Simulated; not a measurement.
The system is YNiC2.

```
Y Ni C
1.0
     3.61052    0.00000    0.00000
     0.00000    2.24280    2.99123
     0.00000   -2.24280    2.99123
Y Ni C
1 1 2
Direct
  0.00000 0.00314 0.00314
  0.50000 0.61343 0.61343
  0.50000 0.15059 0.45584
  0.50000 0.45584 0.15059
```

The cell is a database's computed one.

```yaml
Program: an electronic-structure code
Task: relaxation of cell and atoms
Functional: BLYP
Dispersion: D3(BJ)
Potentials_or_basis: built-in PAW
Cutoff: "420 eV (not typed: the program's choice for these potentials)"
k_mesh: 7 × 8 × 8
Occupations: fermi-dirac, width 0.05 eV
Spin: collinear spin, ferromagnetic start
Starting_moments: "[0.0, 1.0, 0.0, 0.0] μB"
```

At the start: volume 12.11 Å³/atom.

Task: How do energy, volume and symmetry change on relaxing?

Result: It ends after 8 steps and the volume is 11.99 Å³/atom (-1.0 %); space group Amm2 (No. 38, to 0.05 Å); moment 0.00 μB per cell.

Step by step:
| step | energy change (eV) | largest force (eV/Å) | volume (Å³) |
| --- | --- | --- | --- |
| 1 | 0.0000 | 0.2723 | 48.44 |
| 2 | -0.0102 | 0.1298 | 47.87 |
| 3 | -0.0106 | 0.0510 | 48.02 |
| 4 | -0.0108 | 0.0320 | 47.98 |
| 5 | -0.0108 | 0.0007 | 47.99 |
| 6 | -0.0102 | 0.0005 | 47.99 |
| 7 | -0.0102 | 0.0015 | 47.98 |
| 8 | -0.0102 | 0.0015 | 47.98 |

Final structure:
```yaml
crystal:
  lattice:
    - [3.55016, 0.00000, 0.00000]
    - [0.00000, 2.24674, 3.00747]
    - [0.00000, -2.24674, 3.00747]
  atoms:
    - { symbol: Y, position: [0.00000, 0.00161, 0.00161] }
    - { symbol: Ni, position: [0.50000, 0.61442, 0.61442] }
    - { symbol: C, position: [0.50000, 0.15203, 0.45493] }
    - { symbol: C, position: [0.50000, 0.45493, 0.15203] }
```

Caveat: the plane-wave basis is chosen anew once the cell has moved, so the energies of steps on either side of that aren't comparable; the PAW data sets come from PBE, with cores solved anew for the run's functional, which leaves a small shift of forces and pressure; the starting moments weren't kept.

The BLYP+D3(BJ) cell relaxation behind this (4 atoms in its input) took 27 s on 2 threads of AMD EPYC 9R45 (Zen 5), with a peak memory of 0.64 GiB. Launch command: `dft run input.yaml --threads 2 --pin off --max-ram 5632MiB --backend cpu --events-out ev --progress --plain --runs-dir out`. The host was shared with other jobs. The program was a development build.
